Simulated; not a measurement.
**Band edges of MgO (Fm-3m)**

```yaml
crystal:
  lattice:
    - [0.00000, 2.07959, 2.07959]
    - [2.07959, 0.00000, 2.07959]
    - [2.07959, 2.07959, 0.00000]
  atoms:
    - { symbol: Mg, position: [0.00000, 0.00000, 0.00000] }
    - { symbol: O, position: [0.50000, 0.50000, 0.50000] }
```

The conventional cell has a = 4.159 Å, b = 4.159 Å, c = 4.159 Å, α = 90.00°, β = 90.00°, γ = 90.00°. Mg (atom 1) has 6 O at 2.08 Å as nearest neighbours. Around O (atom 2) lie 6 Mg at 2.08 Å.

Unless marked otherwise, the numbers come from LDA, all-electron LAPW, scalar-relativistic. k mesh 10×10×10, fixed occupations, basis error target 1 meV/atom. The cell was relaxed by PAW under this functional, which moved its volume by -4 % from the database entry's.

Extrema are searched on a 16×16×16 mesh and refined by Newton steps; masses come from band slopes 0.005 Å⁻¹ away, 1/m* = (1/ħ²) d²E/dk², negative for holes (the finite step makes the lightest masses up to about 3 % heavy). k is in units of the reciprocal vectors.

(1) Where are the band edges, and is the gap direct?

(2) What are the electron masses at the edge?

(3) Several bands lie at or near the hole edge, or its surface isn't an ellipsoid. What are the masses by direction?

(4) Along the Cartesian direction 110 the conduction slope is 0.1055 eV·Å one step out. What is it four steps out, and what does that say?

(5) What electronic dielectric constant and refractive index follow from the same bands (independent particles)?

(6) What gap does PAW give in the same cell?

(7) Cells strained by ±0.5 % (all lengths, zz alone, equal engineering shears γ in yz, zx, xy; ions relaxed) give deformation potentials. How do the edge levels move, in eV per unit strain against the centre of the top valence set?

## Answers

(1) The valence maximum lies at Gamma (0.000, 0.000, 0.000) and the conduction minimum at Gamma (0.000, 0.000, 0.000), so the Kohn-Sham gap of 5.035 eV is direct.

(2) The principal masses are 0.361, 0.361, 0.361 mₑ. One valley has a density-of-states mass (m₁m₂m₃)^(1/3) = 0.361; the direction-averaged conductivity mass 3/Σ(1/mᵢ) is 0.361 mₑ.

(3) 

```csv
direction,branch from the edge,its level at the point (eV from the edge),m*/mₑ
100,1,0.000,-2.02
100,2,0.000,-2.02
100,3,0.000,-0.396
110,1,0.000,-5.19
110,2,0.000,-2.02
110,3,0.000,-0.354
111,1,0.000,-3.41
111,2,0.000,-3.41
111,3,0.000,-0.341
11-2,1,0.000,-3.5
11-2,2,0.000,-2.53
11-2,3,0.000,-0.353
```

(4) 0.4211 eV·Å, 3.993 times the first; a parabola would give 4, so the band is nearly parabolic here.

(5) ε∞ = (3.25, 3.25, 3.25), so n ≈ √ε∞ = 1.80 (mean over directions) well under the gap and the normal reflectivity is ((n − 1)/(n + 1))² = 0.082. Local fields, left out here, lower ε∞ by several per cent.

(6) 5.035 eV, 0 meV from the LAPW value.

(7) 

```json
{"point": "Gamma", "k": "0.00 0.00 0.00", "side": "valence", "bands": "3", "level (eV)": "0.000", "d/dlnV": "0.00", "d/dε_zz": "0.00", "d/dγ": "0.00*", "split/ε_zz": "2.07", "split/γ": "11.70"}
{"point": "Gamma", "k": "0.00 0.00 0.00", "side": "conduction", "bands": "1", "level (eV)": "5.035", "d/dlnV": "-10.19", "d/dε_zz": "-10.19", "d/dγ": "0.00*", "split/ε_zz": "–", "split/γ": "–"}
{"point": "X", "k": "-0.50 0.00 -0.50", "side": "valence", "bands": "2", "level (eV)": "-1.416", "d/dlnV": "1.43", "d/dε_zz": "-0.09", "d/dγ": "0.00*", "split/ε_zz": "6.23", "split/γ": "12.58"}
{"point": "X", "k": "-0.50 0.00 -0.50", "side": "conduction", "bands": "1", "level (eV)": "8.951", "d/dlnV": "-0.86", "d/dε_zz": "-4.36", "d/dγ": "0.00*", "split/ε_zz": "–", "split/γ": "–"}
{"point": "X", "k": "-0.50 -0.50 0.00", "side": "valence", "bands": "2", "level (eV)": "-1.416", "d/dlnV": "1.43", "d/dε_zz": "4.47", "d/dγ": "0.00*", "split/ε_zz": "0.00", "split/γ": "12.58"}
{"point": "X", "k": "-0.50 -0.50 0.00", "side": "conduction", "bands": "1", "level (eV)": "8.951", "d/dlnV": "-0.86", "d/dε_zz": "6.15", "d/dγ": "0.00*", "split/ε_zz": "–", "split/γ": "–"}
{"point": "L", "k": "-0.50 0.00 0.00", "side": "valence", "bands": "2", "level (eV)": "-0.707", "d/dlnV": "1.20", "d/dε_zz": "1.20", "d/dγ": "-2.29", "split/ε_zz": "2.30", "split/γ": "8.33"}
{"point": "L", "k": "-0.50 0.00 0.00", "side": "conduction", "bands": "1", "level (eV)": "7.983", "d/dlnV": "-6.36", "d/dε_zz": "-6.36", "d/dγ": "-3.56", "split/ε_zz": "–", "split/γ": "–"}
{"point": "L", "k": "-0.50 -0.50 -0.50", "side": "valence", "bands": "2", "level (eV)": "-0.707", "d/dlnV": "1.20", "d/dε_zz": "1.20", "d/dγ": "6.85", "split/ε_zz": "2.30", "split/γ": "0.00"}
{"point": "L", "k": "-0.50 -0.50 -0.50", "side": "conduction", "bands": "1", "level (eV)": "7.983", "d/dlnV": "-6.36", "d/dε_zz": "-6.36", "d/dγ": "10.66", "split/ε_zz": "–", "split/γ": "–"}
```

For the triplet at Γ the single level moves against the pair by 3bε_zz and by 3√3 d (γ/2), so b = 0.69 eV and d = -4.50 eV.

Sets with another level within 0.15 eV are left out, since it mixes in under strain; the reference set stays in any case. Entries marked * vanish by symmetry to first order; what they show is the residue of the finite step. These cells use a basis error target of 0.5 meV/atom.

Keep in mind: semilocal gaps are low, and what follows the gap (onsets, screening, light masses) shifts with it; without spin-orbit coupling, bands that meet at the valence top are not the light and heavy holes of experiment; the frozen-core PAW files of the compared runs were fitted under PBE, their cores solved anew for this functional.

Run times: 12 timed runs behind this (inputs of 2 atoms) took 1.1 to 42 s of wall time each (median 12 s), on one thread of Arm Neoverse V1. Among them: LDA band structure, 42 s. Launch command: `dft run input.yaml --threads 1 --pin off --max-ram 3072MiB --backend cpu --events-out ev --progress --plain --runs-dir out`. The hosts were shared, so the times are rough. The program was a development build.
